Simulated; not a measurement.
Run times of several calculations on Ta2O5

Cell: 14 atoms, space group Pmmn, a = 3.841 Å, b = 13.037 Å, c = 3.874 Å, α = 90.00°, β = 90.00°, γ = 90.00°.

All runs are DFT with the program on 1 thread of Arm Neoverse V2 (aarch64; 8 cores open to the job, memory cap 2.5 GiB, no GPU), a shared host.

Problem. Rank the runs by wall time, shortest first.
A. single point, PBE with spin–orbit coupling, 420 eV, 5×2×5 k-points, smearing 0.02 eV
B. single point, r2SCAN, 500 eV, 5×2×5 k-points, smearing 0.02 eV
C. single point, PBE, 420 eV, 5×2×5 k-points, smearing 0.02 eV

Solution. C (23 s, 0.53 GiB), B (43 s, 0.9 GiB), A (3 min, 1.2 GiB).
